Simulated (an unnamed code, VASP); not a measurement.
TiSe2 in VASP and in the unnamed code

```
Se Ti
1.0
     3.53600    0.00000    0.00000
    -1.76800    3.06227    0.00000
     0.00000    0.00000    6.00400
Se Ti
2 1
Direct
  0.66667 0.33333 0.74480
  0.33333 0.66667 0.25520
  0.00000 0.00000 0.00000
```

Alike in both runs: task relaxation of cell and atoms; functional RPBE; dispersion D3(BJ); k mesh 9 × 9 × 5; occupations fermi-dirac, width 0.05 eV; no spin polarisation.

```csv
,VASP,unnamed code
version,VASP 6.6.1,unnamed code
potentials or method,"VASP PAW PBE potentials, release 64 (Se, Ti_sv)",unnamed-code PAW
plane-wave cutoff (eV),600,420
valence electrons in the cell,24,44
```

```csv
,VASP,unnamed code,unnamed code less VASP
relaxed volume (Å³/atom),15.70,15.69,-0.012
relaxed cell length with the largest relative difference (Å),3.152,3.151,-0.0011
energy change over the relaxation (meV/atom),-351,-351,-0.5
```

The two sets of potentials don't hold the same shells in valence.

Caveats: the volume moved by over 15 %; the volume moved by -28 % from the deposited cell, more than functionals usually miss; the PAW data sets were made with another functional, which shifts forces and pressure a little (VASP); the plane-wave basis is chosen anew once the cell has moved, so the energies of steps on either side of that aren't comparable (unnamed code); the PAW data sets come from PBE, with cores solved anew for the run's functional, which leaves a small shift of forces and pressure (unnamed code).

How long it took:

- unnamed code: 29 s of wall time on 2 threads of an Intel Xeon at 2.5 GHz (Skylake/Cascade Lake), started by `dft run input.yaml --threads 2 --pin off --max-ram 5632MiB --backend cpu --events-out ev --progress --plain --runs-dir out`.

Each run was timed once on a host shared with other jobs, which can slow it. The unnamed code's time covers its whole relaxation, of 7 steps. The unnamed code was a development build. These times show the scale of the cost.
